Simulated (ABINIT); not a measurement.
# SrO (Fm-3m) in ABINIT: reference runs, part 2 of 2

ABINIT 10.8.3 (patched build). Earlier steps stand in the parts before.

## Step 4: Single point, PBE (atoms moved at random, drawn with an rms of 0.05 Å)

File run.abi:

```
pp_dirpath "./"
pseudos "Sr.GGA_PBE-JTH.xml, O.GGA_PBE-JTH.xml"

acell 6.8583759662 6.8583759662 6.8583759662
rprim
     0.0000000000     0.7071067812     0.7071067812
     0.7071067812     0.0000000000     0.7071067812
     0.7071067812     0.7071067812     0.0000000000
ntypat 2
znucl 38 8
natom 2
typat 1 2
xred
     0.4980420000     0.4967900000     0.5061100000
     0.0223730000    -0.0020820000    -0.0049030000
chkprim 0
chksymtnons 0
tolsym 1.0e-6

ecut 23.0
pawecutdg 45.0

kptopt 1
ngkpt 9 9 9
nshiftk 1
shiftk 0.0 0.0 0.0

ixc 11

nband 12
occopt 3
tsmear 0.00183747

nstep 100
tolvrs 1.0e-9

iomode 3
prtwf 0
prtden 0
prteig 0
prtebands 0
```

Potentials or basis: JTH PAW PBE v2.0.

Started as:

```
> abinit run.abi > log 2>&1
```

run.abo:

```text
.Version 10.8.3 of ABINIT
 Symmetries : space group P1 (#  1); Bravais aP (primitive triclinic)
================================================================================
 Values of the parameters that define the memory need of the present run
     intxc =       0    ionmov =       0      iscf =      17    lmnmax =      18
     lnmax =       6     mgfft =      30  mpssoang =       3    mqgrid =    3001
     natom =       2  nloc_mem =       2    nspden =       1   nspinor =       1
    nsppol =       1      nsym =       1    n1xccc =       1    ntypat =       2
    occopt =       3   xclevel =       2
       mpw =        1219          nfft =       27000          nkpt =         365
 PAW method is used; the additional fine FFT grid is defined by:
   mgfftf=        45    nfftf =     91125
================================================================================
================================================================================

--------------------------------------------------------------------------------
------------- Echo of variables that govern the present computation ------------
--------------------------------------------------------------------------------
 -outvars: echo values of preprocessed input variables --------
            acell      6.8583759662E+00  6.8583759662E+00  6.8583759662E+00 Bohr
              amu      8.76200000E+01  1.59994000E+01
          chkprim           0
      chksymtnons           0
             ecut      2.30000000E+01 Hartree
                       outvar_i_n : Printing only first  50 k-points.
              ixc          11
                       outvar_i_n : Printing only first  50 k-points.
         kptrlatt        9    0    0      0    9    0      0    0    9
          kptrlen      6.17253837E+01
            natom           2
            nband          12
            ngfft          30      30      30
          ngfftdg          45      45      45
             nkpt         365
            nstep         100
             nsym           1
           ntypat           2
                       prtocc : prtvol=0, do not print more k-points.
           occopt           3
        pawecutdg      4.50000000E+01 Hartree
         pawxcdev           0
           prtden           0
        prtebands           0
           prteig           0
            prtwf           0
            rprim      0.0000000000E+00  7.0710678120E-01  7.0710678120E-01
                       7.0710678120E-01  0.0000000000E+00  7.0710678120E-01
                       7.0710678120E-01  7.0710678120E-01  0.0000000000E+00
[... 162 lines left out ...]
 Eigenvalues (hartree) for nkpt= 365  k points:
 kpt#   1, nband= 12, wtk=  0.00137, kpt=  0.0000  0.0000  0.0000 (reduced coord)
  -1.01542   -0.38357   -0.34038   -0.34037   -0.33982    0.17046    0.17054    0.17064
   0.31968    0.40185    0.40243    0.40295
      occupation numbers for kpt#   1
   2.00000    2.00000    2.00000    2.00000    2.00000    2.00000    2.00000    2.00000
   0.00000    0.00000    0.00000    0.00000
 prteigrs : prtvol=0 or 1, do not print more k-points.

--- !EnergyTerms
iteration_state     : {dtset: 1, }
comment             : Components of total free energy in Hartree
kinetic             :  1.70877363927606E+01
hartree             :  8.59985402466988E+00
xc                  : -9.92062618532546E+00
Ewald energy        : -3.88731342270247E+01
psp_core            :  1.95772545331767E+00
local_psp           : -3.11482077358528E+01
PAW spherical_terms :  4.98265047370292E+00
internal            : -4.73140018037520E+01
'-kT*entropy'       : -2.53943540038342E-14
total_energy        : -4.73140018037520E+01
total_energy_eV     : -1.28747957792494E+03
...

--- !EnergyTermsDC
iteration_state     : {dtset: 1, }
comment             : '"Double-counting" decomposition of free energy'
band_energy         : -4.05161627942420E+00
Ewald energy        : -3.88731342270247E+01
psp_core            :  1.95772545331767E+00
xc_dc               : -7.72474168160305E+00
PAW spherical_terms :  1.37776474123313E+00
internal            : -4.73140019935012E+01
'-kT*entropy'       : -2.53943540038342E-14
total_energy_dc     : -4.73140019935012E+01
total_energy_dc_eV  : -1.28747958308828E+03
...

--- !EnergyTermsWithPAWCore
iteration_state     : {dtset: 1, }
comment             : 'Components of total free energy, including PAW core contributions'
Total energy        : -3.25493641909118E+03
Total energy DC     : -3.25493641928093E+03
Total energy (eV)   : -8.85713321060004E+04
Total energy DC (eV): -8.85713321111637E+04
...

 Cartesian components of stress tensor (hartree/bohr^3)
  sigma(1 1)= -1.03692340E-04  sigma(3 2)=  1.23437278E-06
  sigma(2 2)= -1.05626852E-04  sigma(3 1)= -8.15227707E-07
  sigma(3 3)= -1.17489554E-04  sigma(2 1)= -5.16745991E-07

-Cartesian components of stress tensor (GPa)         [Pressure=  3.2050E+00 GPa]
- sigma(1 1)= -3.05073396E+00  sigma(3 2)=  3.63165009E-02
- sigma(2 2)= -3.10764926E+00  sigma(3 1)= -2.39848272E-02
- sigma(3 3)= -3.45666202E+00  sigma(2 1)= -1.52031919E-02

== END DATASET(S) ==============================================================
================================================================================

 -outvars: echo values of variables after computation  --------
            acell      6.8583759662E+00  6.8583759662E+00  6.8583759662E+00 Bohr
           etotal     -4.7314001994E+01
            fcart     -1.0517632954E-03  1.4586435333E-03  2.8558060718E-03
                       1.0517632954E-03 -1.4586435333E-03 -2.8558060718E-03
            rprim      0.0000000000E+00  7.0710678120E-01  7.0710678120E-01
                       7.0710678120E-01  0.0000000000E+00  7.0710678120E-01
                       7.0710678120E-01  7.0710678120E-01  0.0000000000E+00
           strten     -1.0369233953E-04 -1.0562685153E-04 -1.1748955407E-04
                       1.2343727751E-06 -8.1522770665E-07 -5.1674599108E-07
           xangst      2.5737422683E+00  2.5769552759E+00  2.5530373599E+00
                      -1.7925605488E-02  4.4833260970E-02  5.2072793266E-02
             xred      4.9804200000E-01  4.9679000000E-01  5.0611000000E-01
                       2.2373000000E-02 -2.0820000000E-03 -4.9030000000E-03
 Calculation completed.
```

What came out:

```
Free energy                                           : -1287.4796 eV
Pressure                                              : 3.2 GPa
Largest force                                         : 0.174 eV/Å
Band gap on the k mesh                                : 3.40 eV, indirect (least direct gap 3.47 eV)
Valence electrons inside the program's atomic spheres : Sr 7.35; O 4.51
```

Forces in eV/Å, atoms in the order of the input:
```
Sr  -0.054  0.075  0.147
O    0.054 -0.075 -0.147
```

Stress tensor (GPa, compression positive):
```
 3.05  0.02  0.02
 0.02  3.11 -0.04
 0.02 -0.04  3.46
```

Caveat: an odd mesh through Γ misses points on the zone boundary, where band edges often lie.

## Step 5: Equation of state, PBE

File run.abi:

```
# Datasets: one volume each
ndtset 7
getwfk -1
scalecart1 3*0.9795861087
scalecart2 3*0.9864848297
scalecart3 3*0.9932883884
scalecart4 3*1.0000000000
scalecart5 3*1.0066227096
scalecart6 3*1.0131594038
scalecart7 3*1.0196128224

# Pseudopotentials
pp_dirpath "./"
pseudos "Sr.GGA_PBE-JTH.xml, O.GGA_PBE-JTH.xml"

# Structure
acell 3*1.0 Angstrom
rprim
     0.0000000000     2.5663000000     2.5663000000
     2.5663000000     0.0000000000     2.5663000000
     2.5663000000     2.5663000000     0.0000000000
ntypat 2
znucl 38 8
natom 2
typat 1 2
xred
     0.5000000000     0.5000000000     0.5000000000
     0.0000000000     0.0000000000     0.0000000000

# Plane-wave basis
ecut 23.0
pawecutdg 45.0

# k points
kptopt 1
ngkpt 9 9 9
nshiftk 1
shiftk 0.0 0.0 0.0

# Exchange and correlation
ixc 11

# Bands and occupations
nband 12
occopt 3
tsmear 0.00183747

# SCF cycle
nstep 100
tolvrs 1.0e-9

# Output
iomode 3
prtwf 1
prtden 0
prteig 0
prtebands 0
enunit 2
```

Potentials or basis: JTH PAW PBE v2.0.

Started as:

```
> abinit run.abi > log 2>&1
```

run.abo:

```text
.Version 10.8.3 of ABINIT
 DATASET    1 : space group Fm -3 m (#225); Bravais cF (face-center cubic)
================================================================================
 Values of the parameters that define the memory need for DATASET  1.
     intxc =       0    ionmov =       0      iscf =      17    lmnmax =      18
     lnmax =       6     mgfft =      30  mpssoang =       3    mqgrid =    3001
     natom =       2  nloc_mem =       2    nspden =       1   nspinor =       1
    nsppol =       1      nsym =      48    n1xccc =       1    ntypat =       2
    occopt =       3   xclevel =       2
       mpw =        1147          nfft =       27000          nkpt =          35
 PAW method is used; the additional fine FFT grid is defined by:
   mgfftf=        45    nfftf =     91125
================================================================================
================================================================================
[... 71 lines left out ...]
 DATASET    7 : space group Fm -3 m (#225); Bravais cF (face-center cubic)
================================================================================
 Values of the parameters that define the memory need for DATASET  7.
     intxc =       0    ionmov =       0      iscf =      17    lmnmax =      18
     lnmax =       6     mgfft =      32  mpssoang =       3    mqgrid =    3001
     natom =       2  nloc_mem =       2    nspden =       1   nspinor =       1
    nsppol =       1      nsym =      48    n1xccc =       1    ntypat =       2
    occopt =       3   xclevel =       2
       mpw =        1299          nfft =       32768          nkpt =          35
 PAW method is used; the additional fine FFT grid is defined by:
   mgfftf=        45    nfftf =     91125
================================================================================
================================================================================

--------------------------------------------------------------------------------
------------- Echo of variables that govern the present computation ------------
--------------------------------------------------------------------------------
 -outvars: echo values of preprocessed input variables --------
            acell      1.8897261259E+00  1.8897261259E+00  1.8897261259E+00 Bohr
              amu      8.76200000E+01  1.59994000E+01
             ecut      2.30000000E+01 Hartree
           enunit           2
           getwfk          -1
              ixc          11
           jdtset        1    2    3    4    5    6    7
         kptrlatt        9    0    0      0    9    0      0    0    9
          kptrlen1     6.04653285E+01
          kptrlen2     6.08911547E+01
          kptrlen3     6.13111069E+01
          kptrlen4     6.17253837E+01
          kptrlen5     6.21341730E+01
          kptrlen6     6.25376530E+01
          kptrlen7     6.29359927E+01
            natom           2
            nband          12
           ndtset           7
            ngfft1         30      30      30
            ngfft2         30      30      30
            ngfft3         30      30      30
            ngfft4         30      30      30
            ngfft5         30      30      30
            ngfft6         30      30      30
            ngfft7         32      32      32
          ngfftdg          45      45      45
             nkpt          35
            nstep         100
             nsym          48
           ntypat           2
           occopt           3
        pawecutdg      4.50000000E+01 Hartree
         pawxcdev           0
           prtden           0
        prtebands           0
           prteig           0
            rprim1     0.0000000000E+00  2.5139118308E+00  2.5139118308E+00
[... 34 lines left out ...]
                       0.0000000000E+00  0.0000000000E+00  0.0000000000E+00
           xangst6     2.6000709780E+00  2.6000709780E+00  2.6000709780E+00
                       0.0000000000E+00  0.0000000000E+00  0.0000000000E+00
           xangst7     2.6166323861E+00  2.6166323861E+00  2.6166323861E+00
                       0.0000000000E+00  0.0000000000E+00  0.0000000000E+00
            xcart1     4.7506048648E+00  4.7506048648E+00  4.7506048648E+00
                       0.0000000000E+00  0.0000000000E+00  0.0000000000E+00
            xcart2     4.7840609308E+00  4.7840609308E+00  4.7840609308E+00
                       0.0000000000E+00  0.0000000000E+00  0.0000000000E+00
            xcart3     4.8170554974E+00  4.8170554974E+00  4.8170554974E+00
                       0.0000000000E+00  0.0000000000E+00  0.0000000000E+00
            xcart4     4.8496041569E+00  4.8496041569E+00  4.8496041569E+00
                       0.0000000000E+00  0.0000000000E+00  0.0000000000E+00
            xcart5     4.8817216769E+00  4.8817216769E+00  4.8817216769E+00
                       0.0000000000E+00  0.0000000000E+00  0.0000000000E+00
            xcart6     4.9134220563E+00  4.9134220563E+00  4.9134220563E+00
                       0.0000000000E+00  0.0000000000E+00  0.0000000000E+00
            xcart7     4.9447185820E+00  4.9447185820E+00  4.9447185820E+00
                       0.0000000000E+00  0.0000000000E+00  0.0000000000E+00
             xred      5.0000000000E-01  5.0000000000E-01  5.0000000000E-01
                       0.0000000000E+00  0.0000000000E+00  0.0000000000E+00
            znucl       38.00000    8.00000

================================================================================

 chkinp: Checking input parameters for consistency, jdtset=   1.

 chkinp: Checking input parameters for consistency, jdtset=   2.
[... 40 lines left out ...]
 getcut: wavevector=  0.0000  0.0000  0.0000  ngfft=  45  45  45
         ecut(hartree)=     45.000   => boxcut(ratio)=   2.16879

--- Pseudopotential description ------------------------------------------------
- pspini: atom type   1  psp file is ./Sr.GGA_PBE-JTH.xml
 Pseudopotential format is: paw10
 basis_size (lnmax)=  6 (lmn_size= 18), orbitals=   0   0   1   1   2   2
 Spheres core radius: rc_sph= 2.20669967
 Shapefunction is SIN type: shapef(r)=[sin(pi*r/rshp)/(pi*r/rshp)]**2
 Radius for shape functions =  1.70850426
 Compensation charge density is not taken into account in XC energy/potential

- pspini: atom type   2  psp file is ./O.GGA_PBE-JTH.xml
 Pseudopotential format is: paw10
 basis_size (lnmax)=  4 (lmn_size=  8), orbitals=   0   0   1   1
 Spheres core radius: rc_sph= 1.41465230
 Shapefunction is SIN type: shapef(r)=[sin(pi*r/rshp)/(pi*r/rshp)]**2
 Radius for shape functions =  1.20231231
 Compensation charge density is not taken into account in XC energy/potential

   4.46581426E+02                                ecore*ucvol(ha*bohr**3)
--------------------------------------------------------------------------------

[... 1306 lines left out ...]
-Cartesian components of stress tensor (GPa)         [Pressure= -1.9968E+00 GPa]
- sigma(1 1)=  1.99678442E+00  sigma(3 2)=  0.00000000E+00
- sigma(2 2)=  1.99678442E+00  sigma(3 1)=  0.00000000E+00
- sigma(3 3)=  1.99678442E+00  sigma(2 1)=  0.00000000E+00

== END DATASET(S) ==============================================================
================================================================================

 -outvars: echo values of variables after computation  --------
            acell      1.8897261259E+00  1.8897261259E+00  1.8897261259E+00 Bohr
           etotal1    -4.7311229351E+01
           etotal2    -4.7312599618E+01
           etotal3    -4.7313594408E+01
           etotal4    -4.7314247474E+01
           etotal5    -4.7314593570E+01
           etotal6    -4.7314666997E+01
           etotal7    -4.7314492399E+01
            fcart1    -0.0000000000E+00 -0.0000000000E+00 -0.0000000000E+00
                      -0.0000000000E+00 -0.0000000000E+00 -0.0000000000E+00
            fcart2    -0.0000000000E+00 -0.0000000000E+00 -0.0000000000E+00
                      -0.0000000000E+00 -0.0000000000E+00 -0.0000000000E+00
            fcart3    -0.0000000000E+00 -0.0000000000E+00 -0.0000000000E+00
                      -0.0000000000E+00 -0.0000000000E+00 -0.0000000000E+00
            fcart4    -0.0000000000E+00 -0.0000000000E+00 -0.0000000000E+00
                      -0.0000000000E+00 -0.0000000000E+00 -0.0000000000E+00
            fcart5    -0.0000000000E+00 -0.0000000000E+00 -0.0000000000E+00
                      -0.0000000000E+00 -0.0000000000E+00 -0.0000000000E+00
[... 38 lines left out ...]
                       0.0000000000E+00  0.0000000000E+00  0.0000000000E+00
           xangst1     2.5139118308E+00  2.5139118308E+00  2.5139118308E+00
                       0.0000000000E+00  0.0000000000E+00  0.0000000000E+00
           xangst2     2.5316160185E+00  2.5316160185E+00  2.5316160185E+00
                       0.0000000000E+00  0.0000000000E+00  0.0000000000E+00
           xangst3     2.5490759912E+00  2.5490759912E+00  2.5490759912E+00
                       0.0000000000E+00  0.0000000000E+00  0.0000000000E+00
           xangst4     2.5663000000E+00  2.5663000000E+00  2.5663000000E+00
                       0.0000000000E+00  0.0000000000E+00  0.0000000000E+00
           xangst5     2.5832958596E+00  2.5832958596E+00  2.5832958596E+00
                       0.0000000000E+00  0.0000000000E+00  0.0000000000E+00
           xangst6     2.6000709780E+00  2.6000709780E+00  2.6000709780E+00
                       0.0000000000E+00  0.0000000000E+00  0.0000000000E+00
           xangst7     2.6166323861E+00  2.6166323861E+00  2.6166323861E+00
                       0.0000000000E+00  0.0000000000E+00  0.0000000000E+00
             xred      5.0000000000E-01  5.0000000000E-01  5.0000000000E-01
                       0.0000000000E+00  0.0000000000E+00  0.0000000000E+00
 Calculation completed.
```

Results:

```yaml
Equilibrium_volume: 17.50 Å³/atom
Bulk_modulus: 84 GPa
Pressure_derivative_of_the_bulk_modulus: 4.5
```

Energy against volume, from the lowest point:
```
volume (Å³/atom)  energy (meV/atom)
          15.887              46.77
          16.225              28.13
          16.563              14.59
          16.901               5.71
          17.239               1.00
          17.577               0.00
          17.915               2.38
```

Caveat: pressures at fixed basis lie under the slope of the energies. Zero-point motion and thermal expansion aren't in these numbers.

## Step 6: Summary

```tsv
task	cell	gap on the mesh (eV)	pressure (GPa)
single point	as given	3.37	3.0
single point	atoms moved at random, drawn with an rms of 0.05 Å	3.40	3.2
equation of state	as given	-	-
```

Alike in all rows: level PBE; potentials or basis JTH PAW PBE v2.0; no spin polarisation; k mesh 9 × 9 × 9; cutoff (eV) 626; smearing fermi-dirac 0.05 eV.

Caveats: an odd mesh through Γ misses points on the zone boundary, where band edges often lie (some runs); pressures at fixed basis lie under the slope of the energies (some runs).

Absolute energies hang on the potentials; compare differences alone.
